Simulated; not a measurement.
Crystal: SiS2.

```
S Si
1.0
    -2.78200    4.77250    2.77600
     2.78200   -4.77250    2.77600
     2.78200    4.77250   -2.77600
S Si
4 2
Direct
  0.38180 0.70880 0.09060
  0.61820 0.29120 0.90940
  0.88180 0.79120 0.67300
  0.11820 0.20880 0.32700
  0.25000 0.25000 0.00000
  0.75000 0.75000 0.00000
```

Base run:

| Quantity | Value |
| --- | --- |
| Program | unnamed code |
| Functional | LDA |
| Potentials or basis | all-electron LAPW, scalar-relativistic |
| Cutoff | 252 eV (chosen from the basis error) |
| Basis error allowed | 0.002 eV/atom |
| k mesh | 7 × 7 × 7 |
| Occupations | fermi-dirac, width 0.05 eV |
| Spin | no spin polarisation |

Its results: band gap on the k mesh 2.58 eV, indirect (least direct gap 2.96 eV); pressure -0.9 GPa; largest force 0.020 eV/Å.

Problem. The run is repeated on the same cell with these changes: functional from LDA to PBE. What comes out?

Solution. Band gap on the k mesh 2.78 eV, indirect (least direct gap 3.15 eV); pressure 2.4 GPa; largest force 0.289 eV/Å.

PBE binds less tightly than LDA, so the same cell stands under more pressure.

A k mesh can miss the band edges.

Wall times with 6 atoms in the input: PBE band structure, 77 s; LDA band structure, 91 s. They ran on 4 threads of Intel Xeon at 2.5 GHz (Skylake/Cascade Lake). The times give a sense of scale, and aren't a controlled comparison. The hosts were shared with other jobs. The program was a development build.
